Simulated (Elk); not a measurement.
Mg: Kohn–Sham core eigenvalues

```
CELL_PARAMETERS angstrom
1.59269 0.91954 7.69988
-1.59269 0.91954 7.69988
0.00000 -1.83908 7.69988
ATOMIC_POSITIONS crystal
Mg 0.00000 0.00000 0.00000
Mg 0.22194 0.22194 0.22194
Mg 0.77806 0.77806 0.77806
```

Atoms are numbered in the order listed.

Conventional cell: a = 3.185 Å, b = 3.185 Å, c = 23.100 Å, α = 90.00°, β = 90.00°, γ = 120.00°. Mg (atom 1) is surrounded by 12 Mg at 3.16 to 3.19 Å. Mg (atom 2) has 12 Mg at 3.15 to 3.19 Å as nearest neighbours.

The cell is the one relaxed in the Materials Project (mp-1094122), not relaxed further here; entries there can be hypothetical.

Theory: DFT, PBE, all-electron APW+lo, Dirac cores, scalar-relativistic bands in Elk 11.2.3 with local patches.

The runs use a Γ-centred 10×10×10 k mesh, Fermi–Dirac smearing of 0.0544 eV, R·Kmax = 8 on the mean sphere radius, lmax = 10, no spin polarisation; local orbitals for empty d or f shells were added to the species files; no run of a second program bears this one out, and levels, gaps and moments can depend on Elk's basis and start.

Levels are Kohn–Sham eigenvalues in eV below the Fermi level. Cores are solved by the Dirac equation on point nuclei, without Breit or QED terms; the bands are scalar-relativistic. These are initial-state values: measured binding energies are usually larger (except deep s levels of the heaviest atoms), while splittings and shifts carry over better.

Mg1 (sphere radius 2.20 bohr, 10.48 e inside): 1s 1255.67
Mg2 (sphere radius 2.20 bohr, 10.48 e inside): 1s 1255.67

Shifts from these values (positive: deeper below the Fermi level) under changes of the run:

```json
{"change": "volume scaled by 0.96", "Mg1 1s (eV)": "-0.08", "Mg2 1s (eV)": "-0.08"}
{"change": "volume scaled by 0.99", "Mg1 1s (eV)": "-0.02", "Mg2 1s (eV)": "-0.02"}
{"change": "volume scaled by 1.02", "Mg1 1s (eV)": "+0.04", "Mg2 1s (eV)": "+0.04"}
{"change": "volume scaled by 1.06", "Mg1 1s (eV)": "+0.12", "Mg2 1s (eV)": "+0.12"}
{"change": "volume scaled by 0.94", "Mg1 1s (eV)": "-0.13", "Mg2 1s (eV)": "-0.12"}
{"change": "volume scaled by 0.98", "Mg1 1s (eV)": "-0.04", "Mg2 1s (eV)": "-0.04"}
{"change": "volume scaled by 1.01", "Mg1 1s (eV)": "+0.02", "Mg2 1s (eV)": "+0.02"}
{"change": "volume scaled by 1.04", "Mg1 1s (eV)": "+0.08", "Mg2 1s (eV)": "+0.08"}
```

Run times: 9 timed runs behind this (inputs of 3 atoms) took 2.1 to 6.5 min of wall time each (median 3 min), on one thread of Arm Neoverse V1 or Intel Xeon Platinum 8488C (Sapphire Rapids). Launch command: `OMP_NUM_THREADS=1 elk`. The hosts were shared with other jobs, which can slow a run.
